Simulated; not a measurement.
A plane-wave DFT run (scalar-relativistic PAW potentials unless the input names others): input and command.

```yaml
crystal:
  lattice:
    - [-4.8426928941, 4.990534522, 3.0918941184]
    - [4.7953243478, -4.7277617031, 2.5619263307]
    - [4.6157788952, 4.5008477041, -2.6428694312]
  atoms:
    - { symbol: Si, position: [0.1774501982, 0.176675303, 0.3556677396] }
    - { symbol: Si, position: [0.826208782, 0.1841777488, 0.0029662521] }
    - { symbol: Si, position: [0.1790724928, 0.822574515, -0.0039480052] }
    - { symbol: Si, position: [0.821202193, 0.8163387861, 0.6430761348] }
    - { symbol: O, position: [0.5025718199, 0.4967899303, 0.4977154316] }
    - { symbol: O, position: [-0.0020327301, 0.4989784923, 0.0016612564] }
    - { symbol: O, position: [0.5007204951, -0.0003363298, 0.0015590605] }
    - { symbol: O, position: [-0.0076500716, -0.0108702787, 0.5000461187] }
    - { symbol: O, position: [0.0010512434, 0.2127584915, 0.2126457415] }
    - { symbol: O, position: [0.7847903928, -0.0014646268, 0.7926156343] }
    - { symbol: O, position: [0.2116015311, 0.0066917246, 0.2097611996] }
    - { symbol: O, position: [0.0050136535, 0.7976862436, 0.7862334361] }
basis:
  ecutwfc: 420
kpoints:
  mp_grid: { grid: [6, 6, 6] }
hamiltonian:
  xc: pbe
  hubbard: { sites: [{ species: O, l: f, u_eff: 30.0 }] }
scf:
  occupations: { method: gaussian, width: 0.05 }
  max_iter: 100
output:
  forces: true
  eigenvalues: true
  stress: true
```

```bash
dft run input.yaml --threads 2 --pin off --max-ram 5120MiB --backend cpu --events-out ev --progress --plain --runs-dir out
```

Task: Will this input run?

Result: The program refuses it, because of a U on a shell that isn't there (hamiltonian.hubbard: not typed → {"sites": [{"species": "O", "l": "f", "u_eff": 30.0}]}). Without that key it is accepted.

Abridged log:
```
Error: inconsistent input (hamiltonian.hubbard.sites[].l, hamiltonian.hubbard.sites[].shell): the file of O doesn't list 4f, and it can't be added: PBE doesn't bind the shell 4f of the free atom, whose level lies at +1.15 eV. Type an atom or ion with it (hamiltonian.pseudopotentials.projection_atoms), take another file or name another shell
```